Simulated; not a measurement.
BaMg2As2 (P-3m1)

All numbers below come from an electronic-structure code, DFT PBE, scalar-relativistic, plane waves, PAW.

Cutoff 420 eV; k points 9×9×4 on the computed 5-atom cell (Γ-centred); Gaussian smearing, width 0.02 eV; no spin polarisation.

The structure is relaxed at this level of theory with its symmetry kept. Whether it is the stable form of this composition wasn't checked.

```xyz
5
Lattice="4.5111 0.0000 0.0000 -2.2555 3.9067 0.0000 0.0000 0.0000 7.7658" Properties=species:S:1:pos:R:3 pbc="T T T"
Ba    0.0000    0.0000    0.0000
Mg    2.2555    1.3022    2.9274
Mg    0.0000    2.6045    4.8383
As    2.2555    1.3022    5.6532
As    0.0000    2.6045    2.1126
```

Formation energy from the elements' standard states (uncorrected)?

-0.965 eV/atom.

Kohn–Sham band gap?

1.13 eV.

Löwdin character of the top 1 eV of the valence band?

As 4p 91 %, unprojected 7 %.

Bader charges (e)?

Ba (1 in the cell) 1.28, Mg (2 in the cell) 1.51, As (2 in the cell) -2.15.

Spin-orbit coupling is left out, which matters for the bands of heavy elements.

Cost: 1 run of about 2 core-minutes, on Intel Xeon Platinum 8259CL (Skylake/Cascade Lake) (shared hosts).